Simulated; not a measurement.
## ZnNi: frozen-core PAW against all-electron methods

```xyz
2
Lattice="2.9083 0.0000 0.0000 0.0000 2.9083 0.0000 0.0000 0.0000 2.9083" Properties=species:S:1:pos:R:3 pbc="T T T"
Zn    1.4542    1.4542    1.4542
Ni    0.0000    0.0000    0.0000
```

Atom numbers follow the list: Zn1, Ni2.

The conventional cell has a = 2.908 Å, b = 2.908 Å, c = 2.908 Å, α = 90.00°, β = 90.00°, γ = 90.00°. Zn (atom 1) has 8 Ni at 2.52 Å as nearest neighbours. Ni (atom 2) is surrounded by 8 Zn at 2.52 Å.

The geometry is COD entry 1523806, unchecked; take it as a test cell. It is an old determination, and later ones may differ.

Levels of theory: DFT, PBEsol, PAW with the program's default frozen-core files, scalar-relativistic; DFT, PBEsol, all-electron LAPW, scalar-relativistic.

For PAW: a Γ-centred 13×13×13 k mesh, Fermi–Dirac smearing of 0.05 eV, cutoff 420 eV, spin-polarised from start moments Ni2 1.5 μB (the moments died away, and the run ended non-magnetic); the PAW files were made with PBE, and the program remakes their frozen cores for this functional. LAPW targets a basis error of 0.5 meV/atom. The runs share mesh, smearing and spin set-up. Plane-wave (PAW) pressures include the program's estimate of the Pulay term.

Stress and pressure are positive in compression.

Levels count from the Fermi level.

| quantity | PAW | LAPW |
| --- | --- | --- |
| pressure (GPa) | -10.11 | -10.10 |
| highest filled level at R (eV) | -0.541 | -0.541 |
| lowest empty level at R (eV) | 4.551 | 4.547 |
| highest filled level at Γ (eV) | -0.864 | -0.865 |
| lowest empty level at Γ (eV) | 7.070 | 7.064 |
| highest filled level at X (eV) | -0.126 | -0.126 |
| lowest empty level at X (eV) | 12.823 | 12.828 |

Cost: of two timed runs behind this (inputs of 2 atoms), the shorter took 6.5 s of wall time and the longer 33 s, on one thread (processor not recorded). The program was a development build.
